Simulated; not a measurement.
# Compressing Na₃BrO: a fit and a missing row

Na₃BrO, Pm-3m, a = 4.606 Å. The structure is a Materials Project entry; whether it is the stable form wasn't checked. The program: PBE, PAW, 420 eV, Γ-centred 6×6×6 mesh on 5 atoms, Gaussian smearing 0.02 eV; no spin polarisation. Symmetry fixes shape and atoms, so the cell is only scaled; pressure is positive in compression.

| V (Å³/atom) | P (GPa) |
| --- | --- |
| 17.202 | ? |
| 17.788 | 3.65 |
| 18.375 | 2.24 |
| 18.961 | 1.03 |
| 19.548 | 0.01 |
| 20.134 | -0.86 |
| 20.720 | -1.60 |
| 21.502 | -2.42 |

Task: Take V0 = 19.548 Å³/atom, count pressures from its P0 = 0.01 GPa, fit the third-order Birch–Murnaghan form to the other rows, and predict the missing pressure.

Result: With the Eulerian strain f = ½[(V0/V)^(2/3) − 1] and y = (P − P0)/[3f(1 + 2f)^(5/2)], the form is the line y = B0 + 1.5 B0 (B0′ − 4) f. Rows (f, y): 0.03246, 31.9; 0.02106, 31.8; 0.01027, 31.5; -0.00975, 31.2; -0.01904, 31.1; -0.03077, 30.9. Means f = 0.0007050, y = 31.400; Σ(Δf)² = 0.003004, ΣΔfΔy = 0.04873; the slope is their ratio. y = 31.39 + 16.22 f GPa, so B0 = 31.4 GPa and B0′ = 4 + 2 × (16.22)/(3 × 31.39) = 4.34. At V = 17.202, f = 0.04448, y = 32.11 and P = 5.31 GPa. The run gave 5.33 GPa, so the fit is 0.02 GPa too low, a small miss on the scale of the series.

Wall-clock times with 5 atoms in the input, where recorded: PBE single point (7 runs), 3.7 to 6 s each; PBE cell relaxation, 28 s. They ran on one thread of Arm Neoverse N1. Launch command: `dft run input.yaml --threads 1 --pin off --max-ram 2560MiB --backend cpu --events-out ev --progress --plain --runs-dir out`. This isn't a like-for-like benchmark. The hosts were shared with other jobs. The program was a development build.
